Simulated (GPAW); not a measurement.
Set up this calculation in GPAW 26.7.0, as an ASE script.

```yaml
Task: relaxation of cell and atoms
Functional: PBEsol
Potentials_or_basis: PAW data sets generated in the run's folder for this functional
Cutoff: 800 eV
Basis: pw
k_mesh: 7 × 7 × 7
Occupations: fermi-dirac, width 0.05 eV
Spin: no spin polarisation
Target_pressure: 5 GPa
Maxiter: 150
Optimizer: BFGS
Fmax: 0.02 eV/Å
Max_steps: 60
Target_pressure: 5 GPa
Convergence: density=1e-05 forces=0.0001
```

Crystal: NaAlO3.

```
Al Na O
1.0
     3.75438    0.00000    0.00000
     0.00000    3.75438    0.00000
     0.00000    0.00000    3.75438
Al Na O
1 1 3
Direct
  0.50000 0.50000 0.50000
  0.00000 0.00000 0.00000
  0.00000 0.50000 0.50000
  0.50000 0.00000 0.50000
  0.50000 0.50000 0.00000
```

The cell comes from a database or a generator and needn't be the stable form of this composition.

The input as run:

run.py

```python
from ase import Atoms
from ase.filters import FrechetCellFilter
from ase.io import write
from ase.optimize import BFGS
from ase.units import GPa
from gpaw import GPAW, PW, setup_paths

setup_paths.insert(0, '.')

atoms = Atoms(['Al', 'Na', 'O', 'O', 'O'],
              cell=[[3.75438, 0.0, 0.0],
                    [0.0, 3.75438, 0.0],
                    [0.0, 0.0, 3.75438]],
              scaled_positions=[[0.5, 0.5, 0.5],
                                [0.0, 0.0, 0.0],
                                [0.0, 0.5, 0.5],
                                [0.5, 0.0, 0.5],
                                [0.5, 0.5, 0.0]],
              pbc=True)

calc = GPAW(mode=PW(800),
            xc='PBEsol',
            kpts={'size': (7, 7, 7), 'gamma': True},
            occupations={'name': 'fermi-dirac', 'width': 0.05},
            nbands=27,
            convergence={'density': 1e-05, 'forces': 0.0001},
            maxiter=150,
            txt='gpaw.txt')
atoms.calc = calc
opt = BFGS(FrechetCellFilter(atoms, scalar_pressure=5 * GPa), trajectory='relax.traj', logfile='-')
done = opt.run(fmax=0.02, steps=60)
calc.write('gs.gpw')
write('result.traj', atoms)
print('Converged:', done)
print('Cell:', atoms.cell.cellpar().round(4))
print('Volume:', round(atoms.get_volume(), 4))
print(atoms.get_scaled_positions().round(5))
```

Potentials or basis: PAW data sets generated in the run's folder for this functional, pw.

Launch:

```sh
$ gpaw-setup -f PBEsol Al Na O
$ OMP_NUM_THREADS=1 python run.py
```

It gave:

```json
{"Relaxed volume": "9.92 Å³/atom", "Relaxed cell": "a = 3.674 Å, b = 3.674 Å, c = 3.674 Å, α = 90.00°, β = 90.00°, γ = 90.00°", "Space group after relaxing (to 0.05 Å)": "Pm-3m (No. 221)", "Energy change on relaxing (the enthalpy is what falls)": "+0.9 meV/atom", "Ionic steps": "4", "Pressure after relaxing": "5.0 GPa", "Band gap on the k mesh": "none (metal or under the smearing width)"}
```

Caveat: the real-space grid changes only in steps as the cell moves.

It took 78 s on 1 thread of Arm Neoverse V1 (shared host), peak memory 0.29 GiB.
